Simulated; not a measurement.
A 2-atom cell of CsI (Fm-3m) from a materials database, relaxed with r2SCAN in a plane-wave code. It is cubic, Fm-3m (No. 225); conventional cell a = 7.786 Å, 58.99 Å³ an atom. Around Cs lie 6 I at 3.89 Å; around I lie 6 Cs at 3.89 Å.

The axes x, y and z are those of this cell:
```
CELL_PARAMETERS angstrom
0.00000 3.89277 3.89277
3.89277 0.00000 3.89277
3.89277 3.89277 0.00000
ATOMIC_POSITIONS crystal
Cs 0.00000 0.00000 0.00000
I 0.50000 0.50000 0.50000
```

Unstrained: The PBE gap is direct at Γ: 3.926 eV. r2SCAN gives a direct gap of 4.478 eV at Γ. With HSE06 the gap is 4.887 eV and direct, at Γ. Meshes: PBE 6×6×6, r2SCAN 6×6×6, HSE06 4×4×4. Strains are changes of length per length, and xy shears are angles. After each strain the atoms were relaxed again with r2SCAN in this cell and within any symmetry left, so distortions that break it or need a larger cell weren't tested; points keep the names that they have in the unstrained zone. Spin-unpolarised throughout; all numbers are computed.

Q: Apply biaxial +5.8 % in x and y, z held. How far does the gap move, against the unstrained cell?

A: PBE: the gap goes from 3.926 to 3.668 eV (-0.257 eV); with r2SCAN the top three valence levels at Γ, degenerate before, become 1+2 from the top over 45 meV. r2SCAN: the gap goes from 4.478 to 4.214 eV (-0.264 eV). HSE06: the gap goes from 4.887 to 4.612 eV (-0.275 eV). The r2SCAN energy rises by 24.8 meV an atom.

Q: One strain changed the r2SCAN stress by xx +0.87, yy +0.87, zz +0.87 GPa (compression positive) and the gap by +0.163 eV (PBE), +0.170 eV (r2SCAN), +0.176 eV (HSE06). Which kind of strain was it, and roughly how large?

A: Isotropic -2.46 % on every length. The pattern of the stress gives the kind; the size needs the stiffness, so it is an estimate.

Q: Apply xy shear, engineering strain (angle) +1.51 %. How far does the gap move, against the unstrained cell?

A: PBE: the gap goes from 3.926 to 3.915 eV (-0.010 eV); with r2SCAN the top three valence levels at Γ, degenerate before, become 1+1+1 from the top over 19 meV. r2SCAN: the gap goes from 4.478 to 4.468 eV (-0.010 eV). HSE06: the gap goes from 4.887 to 4.877 eV (-0.010 eV). The r2SCAN energy rises by 0.1 meV an atom.

Q: One strain changed the r2SCAN stress by xx -0.13, yy -0.13, zz -0.91 GPa (compression positive) and the gap by -0.138 eV (PBE), -0.145 eV (r2SCAN), -0.148 eV (HSE06). Which kind of strain was it, and roughly how large?

A: Uniaxial +5.85 % along z, other directions held. The pattern of the stress gives the kind; the size needs the stiffness, so it is an estimate.

No spin-orbit coupling is included; it can move band edges with weight on the heavy atoms by tenths of an eV.

The meshes of the hybrids are coarse, so their gaps aren't converged to the digits shown.

The splittings at Γ are without spin-orbit coupling, which is tenths of an eV in such compounds, regroups them and changes the shifts of the gap.

Wall times with 2 atoms in the input: PBE single point (5 runs), 0.74 to 1.6 s each; r2SCAN single point (5 runs), 1.7 to 4 s each; HSE06 single point (5 runs), 23 to 33 s each. They ran on 4 threads of Arm Neoverse V2. Launch command: `dft run input.yaml --threads 4 --pin off --max-ram 4608MiB --backend cpu --events-out ev --progress --plain --runs-dir out`. This isn't a like-for-like benchmark. The hosts were shared with other jobs. The program was a development build.
